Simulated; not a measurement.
Ti4AlN3 — electrostatic potentials at the Ti nuclei

Cell: a structure deposited in the COD, atoms as given.

Space group P6_3/mmc (No. 194); a = 2.9910, c = 23.3960 Å, γ = 120.00°.

| site | Wyckoff | site symmetry | x | y | z |
| --- | --- | --- | --- | --- | --- |
| Ti1 | 4e | 3m. | 0.0000 | 0.0000 | 0.1547 |
| Ti5 | 4f | 3m. | 0.3333 | 0.6667 | 0.0542 |
| Al | 2c | -6m2 | 0.3333 | 0.6667 | 0.2500 |
| N11 | 2a | -3m. | 0.0000 | 0.0000 | 0.0000 |
| N13 | 4f | 3m. | 0.6667 | 0.3333 | 0.1050 |

One atom of each set is listed.

Computed with an electronic-structure code: DFT, PBE, plane waves and PAW, scalar-relativistic, 420 eV cutoff, Γ-centred 13×13×2 k-points, Fermi–Dirac smearing 0.02 eV.

The potential at a nucleus is that of all electrons and the other nuclei. A higher potential binds the core electrons more strongly, so differences between sites of one element are the initial-state part of core-level shifts.

Q: Rank the Ti sites by the potential at the nucleus, lowest first, and give each against the lowest.
A. Ti5: 6 N at 2.10–2.14 Å
B. Ti1: 3 N at 2.08 Å

A: B (0.00 V), A (0.66 V).

The largest force is 0.3 eV/Å, so the atoms aren't at the calculated equilibrium and relaxing them would move these values.

The run behind this (16 atoms in its input) took 13 s of wall time on 4 threads of Intel Xeon Platinum 8259CL (Skylake/Cascade Lake), with a peak memory of 1 GiB. The command was `dft run input.yaml --threads 4 --pin off --max-ram 8192MiB --backend cpu --events-out ev --progress --plain --runs-dir out`. The host was shared, and the program was a development build.
